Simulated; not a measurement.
Input file:

```yaml
crystal:
  lattice:
    - [1.9809293752, -5.0425340938, 0.0]
    - [1.9809293752, 5.0425340938, 0.0]
    - [0.0, 0.0, 3.5531674231]
  atoms:
    - { symbol: Sc, position: [0.1109168668, 0.8890831332, 0.25] }
    - { symbol: Sc, position: [0.8890831332, 0.1109168668, 0.75] }
    - { symbol: Si, position: [0.4090943736, 0.5909056264, 0.25] }
    - { symbol: Si, position: [0.5909056264, 0.4090943736, 0.75] }
basis:
  ecutwfc: 420
kpoints:
  mp_grid: { grid: [12, 12, 12] }
hamiltonian:
  xc: pbe
scf:
  occupations: { method: gaussian, width: 0.1 }
output:
  forces: true
  stress: true
  eigenvalues: true
  populations: true
```

Run as
```bash
dft run input.yaml --threads 1 --pin off --max-ram 1331MiB --backend cpu --events-out ev --progress --plain --runs-dir out
```

Method: DFT PBE, scalar-relativistic, plane waves, PAW.

Abridged output:

```
Pseudopotentials: kind: paw
Pseudopotential: Sc, paw, valence charge 11, recommended cutoff 420 eV (normal)
Pseudopotential: Si, paw, valence charge 4, recommended cutoff 420 eV (normal)
Functional definition: PBE
Crystal: 4 atoms, lattice volume = 70.984 Å³
Basis set: ecut = 420 eV, 1377 PW (Γ), exchange–correlation on 80×80×48 points (8 copies of the dense FFT grid, shifted against one another)
Bands: 19, of which v1, the nominal top of the filled ones, is band 15 counted from 1 (14 counted from 0)
Symmetry: 8 space group operations
Space group: Cmcm (ITA 63), of the structure as read, at distance tolerance 4.1e-5 Å
k-points: 301 of 1728
Initial density: superposition of atomic densities (neutral atoms: chi_scale 0, normalization atom), corrected by the library's trained network
Initial wavefunctions: pseudopotential atomic-orbital guess
Functional: x = pbe(κ = 0.804, μ = 0.21951497), c = pbe(β = 0.06672455)
SCF iter   1: F=—  HF=-5545.764746 eV  |F-HF|=—  |Δ(HF+E_count)|=         —  Δρ=2.73e-3  dr2=5.77e-3  ethr=1.77e-3  ⟨swp⟩=5.3  Hψ=28391  notcnv=0
SCF iter   2: F=—  HF=-5545.764236 eV  |F-HF|=—  |Δ(HF+E_count)|=   5.10e-4  Δρ=1.70e-3  dr2=2.81e-3  ethr=1.92e-5  ⟨swp⟩=1.1  Hψ=8164  notcnv=0
SCF iter   3: F=—  HF=-5545.764059 eV  |F-HF|=—  |Δ(HF+E_count)|=   1.76e-4  Δρ=2.69e-4  dr2=5.29e-5  ethr=9.37e-6  ⟨swp⟩=2.0  Hψ=7520  notcnv=0
SCF iter   4: F=—  HF=-5545.764067 eV  |F-HF|=—  |Δ(HF+E_count)|=   8.01e-6  Δρ=1.26e-4  dr2=1.18e-5  ethr=1.76e-7  ⟨swp⟩=2.5  Hψ=8866  notcnv=0
SCF iter   5: F=—  HF=-5545.764067 eV  |F-HF|=—  |Δ(HF+E_count)|=   2.14e-7  Δρ=2.47e-5  dr2=1.16e-6  ethr=3.92e-8  ⟨swp⟩=2.2  Hψ=7501  notcnv=0
SCF iter   6: F=-5545.764067 eV  HF=-5545.764067 eV  |F-HF|=3.59e-8  |Δ(HF+E_count)|=   1.89e-7  Δρ=7.27e-6  dr2=7.16e-8  ethr=3.33e-10  ⟨swp⟩=3.6  Hψ=23826  notcnv=0
SCF 1 converged in 6 iterations: F = -5545.764067 eV  dr2 = 7.16e-8
SCF converged after 6 iterations
Free energy (F): -5545.764067 eV
Harris-Foulkes:  -5545.764067 eV  (|F-HF|=3.59e-8)
Internal energy: -5545.753558 eV  (E = F + TS)
E sigma→0 (E₀):  -5545.758812 eV
Entropy (-TS):   -0.010509 eV (-2.627 meV/atom)
Fermi energy:    10.542598 eV
--- Per-component energies (eV) ---
  E_band       = -263.793221
  E_kinetic    = 612.605907
  E_local      = -1809.701644  (includes V_loc(G=0)·N_el)
  E_nonlocal   = 218.410732
  E_hartree    = 655.752002
  E_xc         = -324.054807
  E_vxc        = -358.553490  (∫ρ·V_xc dr)
  E_paw        = -2937.162434  (= ΣΔE_a)
  E_vpaw       = -238.052909  (= ΣTr[D̂ρ^β])
  E_aug_tail   = 0.000034  (compensation charges beyond the density's cutoff)
  E_ewald      = -1961.603348
  E_smearing   = -0.010509  (= −TS)
--- Forces (eV/Å), atoms counted from 1 ---
  atom   1  Sc     0.00000000    -2.72080062     0.00000000
  atom   2  Sc     0.00000000     2.72080062     0.00000000
  atom   3  Si     0.00000000    -0.32817568     0.00000000
  atom   4  Si     0.00000000     0.32817568     0.00000000
--- Stress (GPa, compression-positive) ---
        9.780260       0.000000       0.000000
        0.000000       2.131955       0.000000
        0.000000       0.000000      10.688458
  P = ⅓ Tr σ = 7.5336 GPa (75.336 kbar)
--- Band table (eV; the first three rows and the last of 301) ---
  k-point 0: bands = ["-38.4098", "-38.3069", "-17.3082", "-17.1152", "-17.0905", "-17.0027", "-16.8755", "-16.8556", "-0.1975", "4.3951", "7.1409", "8.6266", "9.5080", "9.8048", "10.2930", "10.9363", "11.8877", "11.9795", "12.9335"]
  k-point 1: bands = ["-38.4075", "-38.3081", "-17.3058", "-17.1278", "-17.0881", "-17.0033", "-16.8817", "-16.8538", "-0.1136", "4.4478", "7.1947", "8.5974", "8.7113", "10.3119", "10.3954", "10.5694", "11.7770", "12.3565", "12.9165"]
  k-point 2: bands = ["-38.4009", "-38.3118", "-17.2999", "-17.1600", "-17.0812", "-17.0051", "-16.8973", "-16.8518", "0.1357", "4.5718", "7.3483", "7.7081", "8.5220", "9.9830", "10.3191", "10.8329", "11.6452", "12.9183", "12.9466"]
  k-point 300: bands = ["-38.3504", "-38.3504", "-17.3143", "-17.3143", "-17.0330", "-17.0330", "-16.8704", "-16.8704", "2.9081", "2.9081", "6.2268", "6.2268", "8.6787", "8.6787", "10.2876", "10.2876", "12.6762", "12.6762", "13.6757"]
--- Löwdin populations: 4 sites ---
  site symbol q [e]
     0     Sc     10.5035
     1     Sc     10.5035
     2     Si      4.3920
     3     Si      4.3920
  spilling = 0.006965 (of n_electrons = 30.000000)
```

The calculation finished and met its thresholds.

Timing: the PBE single point behind this (4 atoms in its input) needed 31 s (wall time) on one thread (processor not recorded). The program was a development build.
